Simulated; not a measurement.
**Notes on Ga3PO7**

```
Ga O P
1.0
     3.91926    2.26279    2.23565
    -3.91926    2.26279    2.23565
     0.00000   -4.52558    2.23565
Ga O P
3 7 1
Direct
  0.97321 0.58285 0.58284
  0.58284 0.97321 0.58285
  0.58285 0.58284 0.97321
  0.29140 0.29150 0.97230
  0.97230 0.29140 0.29150
  0.29150 0.97230 0.29140
  0.88880 0.88870 0.88880
  0.35670 0.73450 0.73440
  0.73440 0.35670 0.73450
  0.73450 0.73440 0.35670
  0.12310 0.12300 0.12310
```

The numbers come from plane-wave PAW DFT: r2SCAN, no spin polarisation, 500 eV, 4×4×4 Γ-centred k points, fermi-dirac occupations (width 0.1 eV). Nothing was relaxed.

(1) Where is the largest force?

(2) What is the formation energy?

(3) Is there a gap, and of what kind?

(4) Which orbitals make up the band edges?

Origin: a database entry at a rescaled volume.

## Answers

(1) The largest is on O6 (and as large on other atoms): 0.49 eV/Å, components (0.41, -0.24, -0.11). It makes 151° with the line to a nearest neighbour, P11 at 1.50 Å, pointing away from it.

(2) -2.21 eV an atom against the elements' usual phases (free molecules for gases, crystals otherwise, with no correction for O₂ or N₂), so it is bound against them; other compounds may still compete. Relaxing would lower it.

(3) The gap is 4.46 eV, indirect (the least direct gap found is 4.47 eV). A semilocal functional usually gives too small a gap.

(4) Within 0.7 eV of the edges, the states project mainly on O p (97 %) below the gap and on Ga s (52 %) and O s (28 %) above it.

The run behind this (11 atoms in its input) took 1.8 min of wall time on one thread (processor not recorded). The program was a development build.
